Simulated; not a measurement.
# Hf3Ge (I4/mmm): reference runs, part 2 of 2

Earlier steps stand in the parts before.

### 6 Single point, PBE, 19.93 Å³/atom (volume scaled by 0.98)

Input file input.yaml:

```yaml
crystal:
  lattice:
    - [-2.0799200598, 2.0799200598, 4.6069410755]
    - [2.0799200598, -2.0799200598, 4.6069410755]
    - [2.0799200598, 2.0799200598, -4.6069410755]
  atoms:
    - { symbol: Hf, position: [0.5, 0.5, 0.0] }
    - { symbol: Hf, position: [0.25, 0.75, 0.5] }
    - { symbol: Hf, position: [0.75, 0.25, 0.5] }
    - { symbol: Ge, position: [0.0, 0.0, 0.0] }
hamiltonian:
  xc: pbe
  pseudopotentials: { kind: paw }
kpoints:
  mp_grid: { grid: [9, 9, 9] }
scf:
  occupations: { method: fermi_dirac, width: 0.05 }
output:
  forces: true
  stress: true
  eigenvalues: true
  write_density: true
  write_potential: true
  elf: true
  volumetric_format: npy
```

Potentials or basis: built-in PAW.

Started as:

```
dft run input.yaml --threads 2 --pin off --max-ram 5120MiB --backend cpu --events-out ev --progress --plain --runs-dir out
```

The log of the run:

```text
Warning: RAYON_NUM_THREADS=2 ignored (pool sized by the plan → 2); use --threads N
Engine: dft, x86_64-unknown-linux-gnu
Pseudopotentials: kind: paw
Pseudopotential: Hf, paw, valence charge 26, recommended cutoff 420 eV (normal), Hf.paw
Pseudopotential: Ge, paw, valence charge 14, recommended cutoff 420 eV (normal), Ge.paw
Functional definition: PBE
  parameter kappa = 0.804
  parameter beta = 0.06672455060314922
  exchange = pbe_x(kappa = kappa, mu = beta*pi^2/3)
[... 53 lines left out ...]
  atom   4  Ge     0.00000000     0.00000000     0.00000000
  max |Σ_I F_I| component: 1.73e-18 eV/Å
--- Stress (GPa, compression-positive) ---
        2.431641       0.000000      -0.000000
        0.000000       2.431641       0.000000
       -0.000000       0.000000       2.529748
  P = ⅓ Tr σ = 2.4643 GPa (24.643 kbar)
--- Band table (eV; the first three rows and the last of 75) ---
  k-point 0: bands = ["-42.3911", "-42.1811", "-42.0838", "-11.3370", "-11.1844", "-11.1844", "-11.1687", "-11.1687", "-10.8504", "-10.5909", "-10.4201", "-10.4201", "-4.8556", "-4.8459", "-4.8405", "-4.8405", "-4.8403", "7.5644", "7.5644", "7.6392", "7.6479", "7.6817", "7.6817", "7.6905", "7.8337", "7.8405", "7.8405", "7.8510", "7.8651", "7.8724", "7.8724", "7.8752", "7.9030", "7.9204", "7.9204", "7.9324", "7.9339", "7.9339", "9.1769", "15.3842", "16.1361", "17.3151", "17.3151", "17.9368", "18.6371", "19.1258", "19.8915", "20.0436", "20.0436", "21.7951", "21.9380", "23.5664", "23.5664", "23.7106", "23.7106", "23.7235"]
  k-point 1: bands = ["-42.3901", "-42.1759", "-42.0898", "-11.3342", "-11.2122", "-11.1886", "-11.1667", "-11.0785", "-10.8342", "-10.5980", "-10.5256", "-10.4126", "-4.8541", "-4.8449", "-4.8408", "-4.8403", "-4.8396", "7.5638", "7.5648", "7.6395", "7.6482", "7.6804", "7.6814", "7.6909", "7.8359", "7.8406", "7.8467", "7.8560", "7.8685", "7.8687", "7.8728", "7.8744", "7.9009", "7.9132", "7.9227", "7.9242", "7.9280", "7.9374", "9.4090", "15.5146", "16.2901", "16.5148", "17.1869", "18.2131", "18.9510", "19.0065", "19.4581", "20.1048", "20.6924", "21.6377", "22.2600", "22.9526", "23.4555", "23.6145", "23.9087", "25.2575"]
  k-point 2: bands = ["-42.3876", "-42.1626", "-42.1052", "-11.3509", "-11.2741", "-11.1981", "-11.1296", "-10.8449", "-10.8011", "-10.7851", "-10.6237", "-10.3940", "-4.8525", "-4.8426", "-4.8417", "-4.8401", "-4.8379", "7.5635", "7.5656", "7.6405", "7.6485", "7.6782", "7.6806", "7.6919", "7.8398", "7.8408", "7.8577", "7.8618", "7.8656", "7.8686", "7.8785", "7.8795", "7.8956", "7.8959", "7.8974", "7.9188", "7.9357", "7.9474", "9.9981", "14.8129", "16.5987", "16.8011", "17.0212", "18.3411", "18.5399", "18.8736", "19.8639", "19.9353", "21.3102", "21.7695", "22.0750", "22.8735", "23.0926", "23.7604", "23.7943", "25.2084"]
  k-point 74: bands = ["-42.3842", "-42.1850", "-42.0870", "-11.3418", "-11.3354", "-11.0668", "-10.9777", "-10.9585", "-10.9158", "-10.8463", "-10.4583", "-10.4495", "-4.8546", "-4.8452", "-4.8422", "-4.8420", "-4.8420", "7.5642", "7.5656", "7.6450", "7.6519", "7.6826", "7.6834", "7.6917", "7.8301", "7.8424", "7.8430", "7.8607", "7.8653", "7.8715", "7.8718", "7.8771", "7.8999", "7.9189", "7.9199", "7.9296", "7.9296", "7.9302", "10.1537", "13.6405", "16.1031", "16.8347", "17.7964", "17.8660", "18.5047", "18.5366", "18.9794", "19.6218", "21.3557", "21.9593", "23.1134", "23.2452", "23.6625", "24.0887", "24.8985", "25.3398"]
```

v_z.tsv:

```text
# z_ang	v_es[eV]	v_tot[eV]
# format = dft-planar-average/11
# xc	pbe
# density_cutoff_ev	1680
# datasets	Hf=:simpson_from_first_knot:soft	Ge=:simpson_from_first_knot:soft
# lattice	-2.079920060	2.079920060	4.606941075
# lattice	2.079920060	-2.079920060	4.606941075
# lattice	2.079920060	2.079920060	-4.606941075
# sites	4
# site	72	0.000000000	0.000000000	4.606941075
# site	72	2.079920060	0.000000000	2.303470538
# site	72	0.000000000	2.079920060	2.303470538
# site	32	0.000000000	0.000000000	0.000000000
0.000000	1.197833e1	-2.076821e-1
0.136647	1.199027e1	-1.669245e-1
0.273295	1.202565e1	-4.467713e-2
0.409942	1.208310e1	1.548358e-1
0.546590	1.215903e1	4.145854e-1
0.683237	1.224685e1	7.027266e-1
[... 32 lines left out ...]
5.192603	1.202565e1	-4.467713e-2
5.329251	1.199027e1	-1.669245e-1
```

Wall time 17 s (2 threads of Intel Xeon at 2.50GHz (Skylake/Cascade Lake), shared host); peak memory 0.6 GiB.

What came out:

```yaml
Free_energy: -51460.0602 eV
Pressure: 2.5 GPa
Band_gap_on_the_k_mesh: none (metal or under the smearing width)
```

### 7 Single point, PBE, 20.34 Å³/atom

input.yaml, as its differences from that of step 6:

```diff
@@ -2,5 +2,5 @@
   lattice:
-    - [-2.0799200598, 2.0799200598, 4.6069410755]
-    - [2.0799200598, -2.0799200598, 4.6069410755]
-    - [2.0799200598, 2.0799200598, -4.6069410755]
+    - [-2.093974, 2.093974, 4.63807]
+    - [2.093974, -2.093974, 4.63807]
+    - [2.093974, 2.093974, -4.63807]
   atoms:
```

Started as:

```
dft run input.yaml --threads 2 --pin off --max-ram 5120MiB --backend cpu --events-out ev --progress --plain --runs-dir out
```

It took 16 s on 2 threads of Intel Xeon at 2.50GHz (Skylake/Cascade Lake), shared host; peak memory 0.6 GiB.

The run converged. Its results:

```
Free energy            : -51460.0729 eV
Pressure               : 0.1 GPa
Band gap on the k mesh : none (metal or under the smearing width)
```

### 8 Single point, PBE, 20.74 Å³/atom (volume scaled by 1.02)

input.yaml, as its differences from that of step 7:

```diff
@@ -2,5 +2,5 @@
   lattice:
-    - [-2.093974, 2.093974, 4.63807]
-    - [2.093974, -2.093974, 4.63807]
-    - [2.093974, 2.093974, -4.63807]
+    - [-2.1078417816, 2.1078417816, 4.6687865905]
+    - [2.1078417816, -2.1078417816, 4.6687865905]
+    - [2.1078417816, 2.1078417816, -4.6687865905]
   atoms:
@@ -21,5 +21 @@
   eigenvalues: true
-  write_density: true
-  write_potential: true
-  elf: true
-  volumetric_format: npy
```

Started as:

```
dft run input.yaml --threads 2 --pin off --max-ram 5120MiB --backend cpu --events-out ev --progress --plain --runs-dir out
```

It took 12 s on 2 threads of Intel Xeon at 2.50GHz (Skylake/Cascade Lake), shared host; peak memory 0.59 GiB.

Results (log left out):

```
Free energy            : -51460.0627 eV
Pressure               : -2.1 GPa
Band gap on the k mesh : none (metal or under the smearing width)
```

### 9 Single point, PBE, 21.15 Å³/atom (volume scaled by 1.04)

input.yaml, as its differences from that of step 8:

```diff
@@ -2,5 +2,5 @@
   lattice:
-    - [-2.1078417816, 2.1078417816, 4.6687865905]
-    - [2.1078417816, -2.1078417816, 4.6687865905]
-    - [2.1078417816, 2.1078417816, -4.6687865905]
+    - [-2.1215294495, 2.1215294495, 4.6991042361]
+    - [2.1215294495, -2.1215294495, 4.6991042361]
+    - [2.1215294495, 2.1215294495, -4.6991042361]
   atoms:
```

Potentials or basis: built-in PAW.

Started as:

```
dft run input.yaml --threads 2 --pin off --max-ram 5120MiB --backend cpu --events-out ev --progress --plain --runs-dir out
```

It took 12 s on 2 threads of Intel Xeon at 2.50GHz (Skylake/Cascade Lake), shared host; peak memory 0.6 GiB.

It converged, with:

```
Free energy            : -51460.0316 eV
Pressure               : -4.0 GPa
Band gap on the k mesh : none (metal or under the smearing width)
```

### 10 Single point, PBE, 21.56 Å³/atom (volume scaled by 1.06)

input.yaml, as its differences from that of step 9:

```diff
@@ -2,5 +2,5 @@
   lattice:
-    - [-2.1215294495, 2.1215294495, 4.6991042361]
-    - [2.1215294495, -2.1215294495, 4.6991042361]
-    - [2.1215294495, 2.1215294495, -4.6991042361]
+    - [-2.1350427402, 2.1350427402, 4.7290356433]
+    - [2.1350427402, -2.1350427402, 4.7290356433]
+    - [2.1350427402, 2.1350427402, -4.7290356433]
   atoms:
```

Started as:

```
dft run input.yaml --threads 2 --pin off --max-ram 5120MiB --backend cpu --events-out ev --progress --plain --runs-dir out
```

It took 12 s on 2 threads of Intel Xeon at 2.50GHz (Skylake/Cascade Lake), shared host; peak memory 0.6 GiB.

It converged, with:

| Item | Value |
| --- | --- |
| Free energy | -51459.9815 eV |
| Pressure | -5.8 GPa |
| Band gap on the k mesh | none (metal or under the smearing width) |

### 11 Equation of state, PBE

This step only gathers the single runs of the series.

Results:

- Equilibrium volume: 20.35 Å³/atom
- Bulk modulus at fixed shape and positions: 113 GPa
- Pressure derivative of the bulk modulus: 3.8

Energy against volume, from the lowest point:
| volume (Å³/atom) | energy (meV/atom) |
| --- | --- |
| 19.116 | 29.22 |
| 19.523 | 12.72 |
| 19.930 | 3.19 |
| 20.337 | 0.00 |
| 20.743 | 2.55 |
| 21.150 | 10.33 |
| 21.557 | 22.86 |

Caveat: the cell was scaled at fixed shape and fractional positions, which overstates the stiffness of a crystal with free parameters, most of all of layers and chains.

### 12 Summary

```tsv
task	cell	gap on the mesh (eV)	pressure (GPa)
single point	as given	none	0.1
single point	atoms moved at random, drawn with an rms of 0.05 Å	none	0.3
equation of state	as given	-	-
```

Alike in all rows: level PBE; potentials or basis built-in PAW; no spin polarisation; k mesh 9 × 9 × 9; cutoff (eV) 420; smearing fermi-dirac 0.05 eV.

Caveats: the cell was scaled at fixed shape and fractional positions, which overstates the stiffness of a crystal with free parameters, most of all of layers and chains (some runs).

Total energies depend on the potentials used, so only differences within one code and one set of settings carry meaning.
